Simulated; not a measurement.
Debugging a projected density of states of ZnS, space group F-43m (Python API).

The cells in order, each with its output:

```python
import dft as az
import matplotlib.pyplot as plt
import numpy as np
```

```python
FUNCTIONAL = 'pbesol'
DISPERSION = 'd3bjatm'
EXTRA_BANDS = 10
```

```python
structure = (
    az.Lattice.fcc(5.404)
    .space_group(0)
    .atom('Zn', (0.25, 0.25, 0.75))
    .atom('S', (0.0, 0.0, 0.0))
    .primitive()
)

len(structure.resolved().sites)
```

    Traceback (most recent call last):
      File "<cell 3>", line 3, in <module>
        .space_group(0)
         ~~~~~~~~~~~^^^
      ...
    dft.errors.InputError: .space_group(0): the space groups are numbered 1 to 230, got 0  [crystal.space_group]

What is wrong, and how is it mended?

The fault: space groups are numbered 1 to 230. The change:

```diff
--- before
+++ after
@@
     az.Lattice.fcc(5.404)
-    .space_group(0)
+    .space_group(216)
     .atom('Zn', (0.25, 0.25, 0.75))
```

Notebook, run cell by cell (the value of a cell's last expression is shown):

(earlier cells as before)

**Cell 3**
```python
structure = (
    az.Lattice.fcc(5.404)
    .space_group(216)
    .atom('Zn', (0.25, 0.25, 0.75))
    .atom('S', (0.0, 0.0, 0.0))
    .primitive()
)

len(structure.resolved().sites)
```
Output:
```text
2
```

**Cell 4**
```python
base = (
    structure.calculation()
    .kpoints(6, center='gamma')
    .occupations(az.OccupationsMethod.FIXED)
    .functional(FUNCTIONAL, dispersion=DISPERSION)
    .basis(19 * az.Ha)
    .scf(extra_bands=EXTRA_BANDS)
    .density_of_states(projected=True, energy_step=0.1)
)
res = base.run(threads=1)
r = res.report

r['kweights']
```
Output:
```text
[0.004629629629629629, 0.037037037037037035, 0.037037037037037035, 0.018518518518518517,
 0.027777777777777776, 0.1111111111111111, 0.1111111111111111, 0.1111111111111111,
 0.05555555555555555, 0.027777777777777776, 0.1111111111111111, 0.05555555555555555,
 0.013888888888888888, 0.1111111111111111, 0.1111111111111111, 0.05555555555555555]
```

**Cell 5**
```python
type(res).__name__, type(r).__name__
```
Output:
```text
('RunOutcome', 'dict')
```

**Cell 6**
```python
r['n_iterations'], r['closed_by']
```
Output:
```text
(7, 'deck_thresholds')
```

**Cell 7**
```python
dos = res.density_of_states()
energy = np.asarray(dos.energies_ev) - dos.fermi_ev
curves = {}
for site in res.projected_density_of_states().sites:
    for shell in site.shells:
        weight = sum(np.sum(curve.g_bin_mean_per_ev, axis=0) for curve in shell.curves)
        name = f'{site.species} {shell.label}'
        curves[name] = curves.get(name, 0) + weight
```

**Cell 8**
```python
window = (energy > -8) & (energy < 4)
fig, ax = plt.subplots(figsize=(5.5, 3.5))
for name, g in curves.items():
    if g[window].max() > 0.05:
        ax.plot(energy[window], g[window], label=name, lw=1)
        print(f'{name:8s} peak {g[window].max():7.3f} states/eV at {energy[window][g[window].argmax()]:6.2f} eV')
ax.set(xlabel='E - E_F (eV)', ylabel='states/eV')
ax.legend(fontsize=7)
fig.tight_layout()
fig.savefig('pdos.png', dpi=100)
```
Output:
```text
Zn 4S    peak   0.684 states/eV at  -4.65 eV
Zn 3D    peak  26.646 states/eV at  -5.85 eV
S 3S     peak   0.147 states/eV at  -5.65 eV
S 3P     peak   2.227 states/eV at  -6.25 eV
```

What to keep in mind:
- Semilocal gaps usually lie well under measured ones.
- Of the deposited cell: the entry's cell lengths or inner coordinates differ somewhat from later room-temperature determinations.
- Peaks are the largest values inside the energy window taken; deeper bands lie outside it.
- The crystal has a gap of about 1.97 eV on the mesh; bins of finite width blur the band edges.
- The structure is a deposited one; some such entries were measured under pressure or heat, so a shift against it needn't be the functional's error alone.
- Curves are summed over the cell's atoms. Only shells that the potentials hold have channels, so projections don't add up to the total, least of all where a shell is missing (p of most metals); heights and places of peaks move with the mesh.
- The density of states is complete only as far up as bands were computed.
- By the engine's processor time: 1.7 s on 1 thread of Intel(R) Xeon(R) Processor @ 2.30GHz (shared host), peak memory 0.52 GiB.
